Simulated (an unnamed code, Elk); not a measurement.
**Bands of CdTe**

```
CELL_PARAMETERS angstrom
0.00000 3.28211 3.28211
3.28211 0.00000 3.28211
3.28211 3.28211 0.00000
ATOMIC_POSITIONS crystal
Cd 0.00000 0.00000 0.00000
Te 0.75000 0.75000 0.75000
```

Atom numbers follow the list: Cd1, Te2.

The cell is the one relaxed in the Materials Project (mp-406), not relaxed further here; entries there can be hypothetical.

Spin–orbit coupling is left out, though it moves levels of the heavy atoms by tenths of an eV or more.

Level of theory: DFT, TB-mBJ exchange potential with LDA correlation, all-electron APW+lo, Dirac cores, scalar-relativistic bands (Elk 11.2.3 with local patches).

Sampling and basis: a Γ-centred 7×7×7 k mesh, Fermi–Dirac smearing of 0.0272 eV, R·Kmax = 8 on the mean sphere radius, lmax = 10, no spin polarisation; the energy settled, though the test on the potential was never met; the unnamed code's LAPW agrees with Elk's plain run of this crystal within 0.15 eV in the gap (where the two part, Elk's levels and gaps are left out).

Points in fractions of the reciprocal vectors of this cell: Γ (0, 0, 0), X (-0.5, -0.5, 0), U (-0.375, -0.375, 0.25), K (-0.375, 0, 0.375), L (0, 0, 0.5), W (-0.5, -0.25, 0.25). The path joins them by straight lines in the order Γ–X–U–K–Γ–L–W–X; legs that retrace an earlier one aren't tabulated. Energies are in eV from the top of the valence band.

Task: List the levels at L between -5 and 5 eV.

Result: -3.76, -0.63 (×2), 2.67.

Task: List the levels at U between -5 and 5 eV.

Result: -3.54, -2.14, -1.28, 3.61.

Task: List the levels at Γ between -5 and 5 eV.

Result: 0.00 (×3), 1.79.

Task: What is the band gap?

Result: 1.79 eV, direct at Γ.

Task: What is the character of the state at the top of the valence band on the path?

Result: Te p 52 %, Cd d 7 %, Cd p 2 % inside the spheres, with 39 % between them (or in higher l).

Task: What is the character of the state at the bottom of the conduction band on the path?

Result: Cd s 32 %, Te s 23 % inside the spheres, with 45 % between them (or in higher l).

Time and hardware: 3 timed runs behind this (inputs of 2 atoms; 1 unconverged or failed); wall time on one thread of Intel Xeon Platinum 8488C (Sapphire Rapids), where recorded. Of these: unnamed code, 16 s. Some hosts were shared, so the times are rough. The unnamed code was a development build.
